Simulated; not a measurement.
# Ca2NiN2: the cost of one run

Method: DFT, PBE0, collinear spin, plane waves, PAW.

### Step 1. The structure

Symmetry: I4/mmm, No. 139, tetragonal system. Conventional cell: a = 3.551 Å, b = 3.551 Å, c = 12.124 Å, α = 90.00°, β = 90.00°, γ = 90.00°. Around Ni (site symmetry 4/mmm) lie 2 N at 1.74 Å. Ca (site symmetry 4mm) has 5 N at 2.47 to 2.51 Å as nearest neighbours. N (site symmetry 4mm) is surrounded by 1 Ni at 1.74 Å and 5 Ca at 2.47 to 2.51 Å.

Its coordinates follow in the input file.

It starts afresh, from the typed moments and atomic densities.

### Step 2. The calculation

input.yaml reads:

```yaml
crystal:
  lattice:
    - [-1.77563708, 1.77563708, 6.06178002]
    - [1.77563708, -1.77563708, 6.06178002]
    - [1.77563708, 1.77563708, -6.06178002]
  atoms:
    - { symbol: Ni, position: [0.0, 0.0, 0.0], spin: 1.26 }
    - { symbol: Ca, position: [0.34681, 0.34681, 0.0] }
    - { symbol: Ca, position: [0.65319, 0.65319, 0.0] }
    - { symbol: "N", position: [0.14331, 0.14331, 0.0], spin: 0.24 }
    - { symbol: "N", position: [0.85669, 0.85669, 0.0], spin: 0.24 }
kpoints:
  mp_grid: { grid: [7, 7, 7], shift: [0, 0, 0] }
magnetization:
  spin_polarized: true
scf:
  occupations: { method: fermi_dirac, width: 0.0348 }
hamiltonian:
  pseudopotentials: { kind: paw }
  xc: pbe0
basis:
  ecutwfc: 420
  fft_grid_basis: typed
output:
  forces: true
  stress: true
  eigenvalues: true
  bader: true
  populations: true
  elf: true
  write_potential: true
  volumetric_format: npy
  dos:
    e_range: [-12, 8]
    de: 0.05
    projected: { site_lists: { Ca: [Ca], "N": ["N"], Ni: [Ni] } }
```

What time and memory should one allow on 2 threads of an x86-64 CPU, shared host?

About 5.3 min, with a peak of 3.7 GiB.
